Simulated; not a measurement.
**Two states of NaTiS2**

```xyz
8
Lattice="1.7145 0.9899 6.7810 -1.7145 0.9899 6.7810 0.0000 -3.9595 13.5621" Properties=species:S:1:pos:R:3 pbc="T T T"
Ti    0.0000    0.0000    0.0000
Ti    0.0000   -1.9798    6.7810
Na    0.0000    0.0000   10.1715
Na    0.0000   -1.9798   16.9526
S     0.0000    0.0000    5.5740
S     0.0000   -1.9798   12.3550
S     0.0000    0.0000   14.7691
S     0.0000   -1.9798   21.5501
```

Level: r2SCAN; 500 eV; 6×6×3 Γ-centred mesh; fermi-dirac occupations (width 0.0282 eV); the program, fixed geometry.

State A: no moments (collinear spin). State B: Ti1 up, Ti2 up (collinear spin).

**Question.** Which state is lower, and how do they differ?

**Answer.** State B is lower by 7.5 meV an atom at zero smearing. So small a gap isn't resolved on this mesh where a state is a metal.

| state | free energy (meV/atom) | largest moment in a small sphere (μB) | net moment (μB/cell) | gap on mesh (eV) | pressure (GPa) | largest force (eV/Å) |
| --- | --- | --- | --- | --- | --- | --- |
| A | 7.0 | 0.00 | 0.00 | metal | 15.8 | 3.87 |
| B | 0.0 | 0.64 | 1.97 | metal | 16.9 | 3.80 |

Origin: a database entry at a rescaled volume. Caveats: forces this large suggest misplaced atoms in the database entry; the k mesh is coarse if the cell is a metal; atoms or cell far from equilibrium.

Time and hardware: of two timed runs behind this (inputs of 8 atoms), the shorter took 6.1 min of wall time and the longer 9.1 min, on one thread (processor not recorded). The program was a development build.
